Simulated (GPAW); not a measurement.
# MnPt3 (Pm-3m) in GPAW: reference runs

Reference runs on MnPt3: the cell as given.

All numbers are computed with GPAW 26.7.0; they aren't measurements. Logs are shortened: lines on timing, memory, paths and dates and some standing lists are left out, and cuts for length are marked. The log counts tension as positive stress, the text compression.

### 1 The structure

It takes space group Pm-3m (No. 221, cubic). Conventional cell: a = 3.900 Å, b = 3.900 Å, c = 3.900 Å, α = 90.00°, β = 90.00°, γ = 90.00°. Around Pt (site symmetry 4/mmm) lie 8 Pt at 2.76 Å and 4 Mn at 2.76 Å. Around Mn (site symmetry m-3m) lie 12 Pt at 2.76 Å.

### 2 Single point, PBE, collinear spin, ferromagnetic start

Contents of run.py:

```python
from ase import Atoms
from ase.dft.bandgap import bandgap
from ase.io import write
from ase.units import Bohr, GPa
from gpaw import GPAW, PW
from gpaw.elf import elf_from_dft_calculation

atoms = Atoms(['Pt', 'Pt', 'Pt', 'Mn'],
              cell=[[3.9, 0.0, 0.0],
                    [0.0, 3.9, 0.0],
                    [0.0, 0.0, 3.9]],
              scaled_positions=[[0.5, 0.5, 0.0],
                                [0.5, 0.0, 0.5],
                                [0.0, 0.5, 0.5],
                                [0.0, 0.0, 0.0]],
              pbc=True)
atoms.set_initial_magnetic_moments([0.0, 0.0, 0.0, 4.0])

calc = GPAW(mode=PW(600),
            xc='PBE',
            kpts={'size': (7, 7, 7), 'gamma': True},
            occupations={'name': 'fermi-dirac', 'width': 0.05},
            nbands=54,
            convergence={'density': 1e-05, 'energy': 1e-05},
            maxiter=150,
            txt='gpaw.txt')
atoms.calc = calc
energy = atoms.get_potential_energy()
forces = atoms.get_forces()
stress = atoms.get_stress()
calc.write('gs.gpw')
write('result.traj', atoms)
print(f'Energy: {energy:.6f} eV')
print('Forces (eV/A):')
print(forces.round(4))
print('Stress (GPa):', (stress / GPa).round(3))
print('Moments:', calc.get_magnetic_moments().round(3))
print('Fermi level:', round(calc.get_fermi_level(), 4), 'eV')
print(f'Gap: {bandgap(calc)[0]:.4f} eV, direct: {bandgap(calc, direct=True)[0]:.4f} eV')

# fields on the real-space grid
write('density.cube', atoms, data=calc.get_pseudo_density() * Bohr**3)
write('potential.cube', atoms, data=calc.get_electrostatic_potential())
write('spin.cube', atoms, data=(calc.get_pseudo_density(spin=0) - calc.get_pseudo_density(spin=1)) * Bohr**3)
write('elf.cube', atoms, data=elf_from_dft_calculation(calc).data)
```

Potentials or basis: GPAW PAW data sets (gpaw-data 1.2.1), pw.

The run is started by

```bash
$ OMP_NUM_THREADS=1 python run.py
```

gpaw.txt:

```text
__  _  _
 | _ |_)|_||  |
 |__||  | ||/\| - 26.7.0

Input parameters:
  mode=PW(ecut=600.0),
  convergence={'density': 1e-05, 'energy': 1e-05},
  kpts=MonkhorstPack(size=(7, 7, 7), gamma=True),
  maxiter=150,
  nbands=54,
  occupations=Occupations(name='fermi-dirac', width=0.05),
  xc=XC(name='PBE')

Diagonalizing LCAO Hamiltonian
Converting LCAO to pw mode
   .---------.
  /|         |
 * |         |
 | |         |
 |Pt         |
 | .--Pt-----.
 |/    Pt   /
 Mn--------*

Atoms  # Å, Bohr magnetons
|   | symbol |        x |        y |        z |    initial magnetic moments |
|---|--------|----------|----------|----------|-----------------------------|
| 0 |     Pt | 1.950000 | 1.950000 | 0.000000 | ( 0.0000,  0.0000,  0.0000) |
| 1 |     Pt | 1.950000 | 0.000000 | 1.950000 | ( 0.0000,  0.0000,  0.0000) |
| 2 |     Pt | 0.000000 | 1.950000 | 1.950000 | ( 0.0000,  0.0000,  0.0000) |
| 3 |     Mn | 0.000000 | 0.000000 | 0.000000 | ( 0.0000,  0.0000,  4.0000) |

Unit cell  # Å
| periodic |        x |        y |        z |  lengths |    angles |
|----------|----------|----------|----------|----------|-----------|
|      yes | 3.900000 | 0.000000 | 0.000000 | 3.900000 | 90.000000 |
|      yes | 0.000000 | 3.900000 | 0.000000 | 3.900000 | 90.000000 |
|      yes | 0.000000 | 0.000000 | 3.900000 | 3.900000 | 90.000000 |

Number of symmetries: 48
Symmetry operations  # r_c * U_cc + t_c -> r_c
|    | kind |            matrix            |
|----|------|------------------------------|
|  0 |  E   |  1, 0, 0,  0, 1, 0,  0, 0, 1 |
|  1 |  σ   |  1, 0, 0,  0, 1, 0,  0, 0,-1 |
|  2 |  σ   |  1, 0, 0,  0, 0, 1,  0, 1, 0 |
|  3 |  C4  |  1, 0, 0,  0, 0, 1,  0,-1, 0 |
|  4 |  C4  |  1, 0, 0,  0, 0,-1,  0, 1, 0 |
|  5 |  σ   |  1, 0, 0,  0, 0,-1,  0,-1, 0 |
|  6 |  σ   |  1, 0, 0,  0,-1, 0,  0, 0, 1 |
|  7 |  C2  |  1, 0, 0,  0,-1, 0,  0, 0,-1 |
|  8 |  σ   |  0, 1, 0,  1, 0, 0,  0, 0, 1 |
|  9 |  C2  |  0, 1, 0,  1, 0, 0,  0, 0,-1 |
| 10 |  C3  |  0, 1, 0,  0, 0, 1,  1, 0, 0 |
| 11 |  S6  |  0, 1, 0,  0, 0, 1, -1, 0, 0 |
| 12 |  S6  |  0, 1, 0,  0, 0,-1,  1, 0, 0 |
| 13 |  C3  |  0, 1, 0,  0, 0,-1, -1, 0, 0 |
| 14 |  C4  |  0, 1, 0, -1, 0, 0,  0, 0, 1 |
| 15 |  S4  |  0, 1, 0, -1, 0, 0,  0, 0,-1 |
| 16 |  C3  |  0, 0, 1,  1, 0, 0,  0, 1, 0 |
| 17 |  S6  |  0, 0, 1,  1, 0, 0,  0,-1, 0 |
| 18 |  σ   |  0, 0, 1,  0, 1, 0,  1, 0, 0 |
| 19 |  C4  |  0, 0, 1,  0, 1, 0, -1, 0, 0 |
| 20 |  C2  |  0, 0, 1,  0,-1, 0,  1, 0, 0 |
| 21 |  S4  |  0, 0, 1,  0,-1, 0, -1, 0, 0 |
| 22 |  S6  |  0, 0, 1, -1, 0, 0,  0, 1, 0 |
| 23 |  C3  |  0, 0, 1, -1, 0, 0,  0,-1, 0 |
| 24 |  S6  |  0, 0,-1,  1, 0, 0,  0, 1, 0 |
| 25 |  C3  |  0, 0,-1,  1, 0, 0,  0,-1, 0 |
| 26 |  C4  |  0, 0,-1,  0, 1, 0,  1, 0, 0 |
| 27 |  σ   |  0, 0,-1,  0, 1, 0, -1, 0, 0 |
| 28 |  S4  |  0, 0,-1,  0,-1, 0,  1, 0, 0 |
| 29 |  C2  |  0, 0,-1,  0,-1, 0, -1, 0, 0 |
| 30 |  C3  |  0, 0,-1, -1, 0, 0,  0, 1, 0 |
| 31 |  S6  |  0, 0,-1, -1, 0, 0,  0,-1, 0 |
| 32 |  C4  |  0,-1, 0,  1, 0, 0,  0, 0, 1 |
| 33 |  S4  |  0,-1, 0,  1, 0, 0,  0, 0,-1 |
| 34 |  S6  |  0,-1, 0,  0, 0, 1,  1, 0, 0 |
| 35 |  C3  |  0,-1, 0,  0, 0, 1, -1, 0, 0 |
| 36 |  C3  |  0,-1, 0,  0, 0,-1,  1, 0, 0 |
| 37 |  S6  |  0,-1, 0,  0, 0,-1, -1, 0, 0 |
| 38 |  σ   |  0,-1, 0, -1, 0, 0,  0, 0, 1 |
| 39 |  C2  |  0,-1, 0, -1, 0, 0,  0, 0,-1 |
| 40 |  σ   | -1, 0, 0,  0, 1, 0,  0, 0, 1 |
| 41 |  C2  | -1, 0, 0,  0, 1, 0,  0, 0,-1 |
| 42 |  C2  | -1, 0, 0,  0, 0, 1,  0, 1, 0 |
| 43 |  S4  | -1, 0, 0,  0, 0, 1,  0,-1, 0 |
| 44 |  S4  | -1, 0, 0,  0, 0,-1,  0, 1, 0 |
| 45 |  C2  | -1, 0, 0,  0, 0,-1,  0,-1, 0 |
| 46 |  C2  | -1, 0, 0,  0,-1, 0,  0, 0, 1 |
| 47 |  i   | -1, 0, 0,  0,-1, 0,  0, 0,-1 |

BZ-sampling:
  Number of BZ points: 343
  Number of IBZ points: 20

  Monkhorst-Pack size: [7, 7, 7]
  Monkhorst-Pack shift: [0, 0, 0]

K-points  # in reciprocal-cell coordinates
|     |                                coordinates |     weight |
|-----|--------------------------------------------|------------|
|   0 | (  0.00000000,   0.00000000,   0.00000000) | 0.00291545 |
|   1 | (  0.14285714,   0.00000000,   0.00000000) | 0.01749271 |
|   2 | (  0.14285714,   0.14285714,   0.00000000) | 0.03498542 |
|   3 | (  0.14285714,   0.14285714,   0.14285714) | 0.02332362 |
|   4 | (  0.28571429,   0.00000000,   0.00000000) | 0.01749271 |
|   5 | (  0.28571429,   0.14285714,   0.00000000) | 0.06997085 |
|   6 | (  0.28571429,   0.14285714,   0.14285714) | 0.06997085 |
|   7 | (  0.28571429,   0.28571429,   0.00000000) | 0.03498542 |
|   8 | (  0.28571429,   0.28571429,   0.14285714) | 0.06997085 |
|   9 | (  0.28571429,   0.28571429,   0.28571429) | 0.02332362 |
| ... |                                            |            |
|  19 | (  0.42857143,   0.42857143,   0.42857143) | 0.02332362 |

Plane wave coefficients: 1991
Cutoff: 600.0 eV

Spin-components: 2 (collinear spins)
Bands:           54
Projectors:      24
Spin-degeneracy: 1
Datatype:        complex128

Parallelization:
  kpt:    1
  domain: 1
  band:   1

Density:
  Valence electrons: 63.0
  Components: 2
  Grid points: [24 24 24]
  Charge: 0.0  # |e|

Potential:
  Grid points: [24 24 24]

species:
  Pt:
    name:    Platinum
    Z:       78.0
    valence: 16
    core:    62
    charge:  0.0  # [|e|]
    compensation charges:
      type: gauss
      rc: 0.41  # [Å]
      lmax: 2
    cutoffs:
      filter: 2.26  # [Å]
      core: 2.26  # [Å]
    projectors
    | kind |    occ | energy [eV] | rcut [Å] |
    |------|--------|-------------|----------|
    |   6s |  1.000 |      -5.628 |    1.307 |
    |   5p |  6.000 |     -56.051 |    1.371 |
    |   6p |  0.000 |      -0.845 |    1.371 |
    |   5d |  9.000 |      -6.153 |    1.307 |
    |    s |        |      21.583 |    1.307 |
    |    d |        |      21.058 |    1.307 |

    Using partial waves for Pt as LCAO basis

  Mn:
    name:    Manganese
    Z:       25.0
    valence: 15
    core:    10
    charge:  0.0  # [|e|]
    compensation charges:
      type: gauss
      rc: 0.38  # [Å]
      lmax: 2
    cutoffs:
      filter: 2.14  # [Å]
      core: 0.86  # [Å]
    projectors
    | kind |    occ | energy [eV] | rcut [Å] |
    |------|--------|-------------|----------|
    |   3s |  2.000 |     -85.859 |    1.275 |
    |   4s |  2.000 |      -5.106 |    1.275 |
    |   3p |  6.000 |     -54.597 |    1.281 |
    |   4p |  0.000 |      -1.371 |    1.281 |
    |   3d |  5.000 |      -6.771 |    1.138 |
    |    d |        |      20.441 |    1.138 |

    Using partial waves for Mn as LCAO basis

Reference energy: -1532640.176375  # eV

eigensolver:
  PPCG
  Converge bands: occupied
  niter=2

density mixing:
  MSR1-Mixer
  Pratt-step length: 0.05
  Maximum mixing coefficient: 0.75
  Old densities: 10
  SVD Regularization: 0.005
  Good broyden scale: 1.0
  Trust region scale: 1.0
  Backstep threshold: 4.0
  History deletion threshold: 6.0
  Fourier metric: weight=20.0, sigma=0.015

occupation numbers:
  Fermi-Dirac:
    width: 0.0500  # eV

poisson solver:
  ecut: 4800.0  # eV

xc functional:
  name: PBE with 2 nearest neighbor stencil

convergence criteria:
- Maximum integral of absolute [dens]ity change: 1e-05 electrons / valence electron
- Maximum [total energy] change in last 3 cyles: 1e-05 eV / valence electron
- Maximum integral of absolute [eigenst]ate change: 4e-08 eV^2 / valence electron
maximum number of iterations: 150

SCF iterations
|iter     | |      energy | eigst |  dens |  magmom |
|---------|-|-------------|-------|-------|---------|
|iter:   1| |  -33.946148 | +0.45 |       |  +4.0026|
|iter:   2| |  -31.611747 | -1.56 | -0.85 |  +3.9629|
|iter:   3| |  -31.013851 | -2.79 | -1.17 |  +3.9769|
|iter:   4| |  -30.459335 | -2.51 | -1.31 |  +4.0028|
|iter:   5| |  -30.339811 | -2.81 | -1.58 |  +4.0052|
|iter:   6| |  -30.329596 | -3.58 | -1.89 |  +4.0085|
|iter:   7| |  -30.343862 | -2.89 | -1.99 |  +4.0881|
|iter:   8| |  -30.339663 | -4.13 | -2.30 |  +4.1309|
|iter:   9| |  -30.339597 | -4.90 | -2.66 |  +4.1525|
|iter:  10| |  -30.340227c| -4.54 | -2.99 |  +4.1913|
|iter:  11| |  -30.340309 | -6.12 | -3.34 |  +4.2032|
|iter:  12| |  -30.340347c| -6.33 | -3.72 |  +4.2091|
|iter:  13| |  -30.340352c| -6.90 | -4.23 |  +4.2115|
|iter:  14| |  -30.340352c| -7.99c| -4.98 |  +4.2119|
|iter:  15| |  -30.340352c| -8.82c| -5.67c|  +4.2119|

Converged in 15 steps
Energy contributions relative to reference atoms: (reference = -1532640.176375)

Energy contributions:
  Kinetic:         -10.149224
  Coulomb:           5.517255
  Zero:             -1.395908
  External:          0.000000
  Xc:              -24.300389
  Entropy:          -0.024173
  Spinorbit:         0.000000
  ----------------------------
  Free energy:     -30.352438
  Extrapolated:    -30.340352

dipole moment: (-22.088366, -22.088366, -22.088366)  # |e|*Ang

Total magnetic moment: (0.000000, 0.000000, 4.211895)

Local magnetic moments
|        x |        y |        z |
|----------|----------|----------|
| 0.000000 | 0.000000 | 0.146262 |  # Pt   0
| 0.000000 | 0.000000 | 0.146262 |  # Pt   1
| 0.000000 | 0.000000 | 0.146262 |  # Pt   2
| 0.000000 | 0.000000 | 3.653454 |  # Mn   3

Fermi level: 11.158
Eigenvalues  # (at kpt = [0.000, 0.000, 0.000])
| band index |      eig [eV] | occ [0-1] |      eig [eV] | occ [0-1] |
|------------|---------------|-----------|---------------|-----------|
|          0 |       -69.805 |     1.000 |       -65.700 |     1.000 |
|        ... |               |           |               |           |
|         20 |         7.815 |     1.000 |         8.489 |     1.000 |
|         21 |         7.815 |     1.000 |         8.489 |     1.000 |
|         22 |         7.815 |     1.000 |         8.489 |     1.000 |
|         23 |         9.546 |     1.000 |        10.193 |     1.000 |
|         24 |         9.546 |     1.000 |        10.193 |     1.000 |
|         25 |        10.757 |     1.000 |        11.359 |     0.018 |
|         26 |        10.757 |     1.000 |        11.835 |     0.000 |
|         27 |        10.987 |     0.968 |        11.835 |     0.000 |
|         28 |        10.987 |     0.968 |        11.835 |     0.000 |
|         29 |        10.987 |     0.968 |        13.145 |     0.000 |
|         30 |        11.218 |     0.232 |        13.145 |     0.000 |
|         31 |        11.682 |     0.000 |        13.145 |     0.000 |
|         32 |        11.682 |     0.000 |        13.388 |     0.000 |
|         33 |        11.682 |     0.000 |        13.388 |     0.000 |
|         34 |        12.953 |     0.000 |        13.792 |     0.000 |
|        ... |               |           |               |           |
|         53 |        32.298 |     0.000 |        32.889 |     0.000 |

No gap
No difference between direct/indirect transitions

Forces  # eV/Ang
|        x |        y |        z |
|----------|----------|----------|
|  0.00000 |  0.00000 |  0.00000 |  # Pt   0
| -0.00000 |  0.00000 |  0.00000 |  # Pt   1
|  0.00000 | -0.00000 | -0.00000 |  # Pt   2
|  0.00000 | -0.00000 |  0.00000 |  # Mn   3

Stress tensor  # eV/Ang^3
|         x |         y |         z |
|-----------|-----------|-----------|
| -0.029708 | -0.000000 |  0.000000 |
| -0.000000 | -0.029708 |  0.000000 |
|  0.000000 |  0.000000 | -0.029708 |

# Writing to gs.gpw (mode='')
```

Wall time 1.9 min (1 thread of Intel Xeon Platinum 8375C at 2.90GHz (Ice Lake), shared host); peak memory 0.25 GiB.

Results:

```yaml
Free_energy: -30.3524 eV
Pressure: 4.8 GPa
Band_gap_on_the_k_mesh: none (metal or under the smearing width)
Net_moment: 4.21 μB per cell
Site_moments: Pt +0.15; Mn +3.65 μB
```

Levels at points of the mesh, in eV from the Fermi level:
Spin up:
```
           k point  band 31  band 32  band 33  band 34  band 35  band 36
(0.00, 0.00, 0.00)     0.06     0.52     0.52     0.52     1.80     1.80
```
Spin down:
| k point | band 26 | band 27 | band 28 | band 29 | band 30 | band 31 | band 32 | band 33 |
| --- | --- | --- | --- | --- | --- | --- | --- | --- |
| (0.00, 0.00, 0.00) | 0.20 | 0.68 | 0.68 | 0.68 | 1.99 | 1.99 | 1.99 | 2.23 |
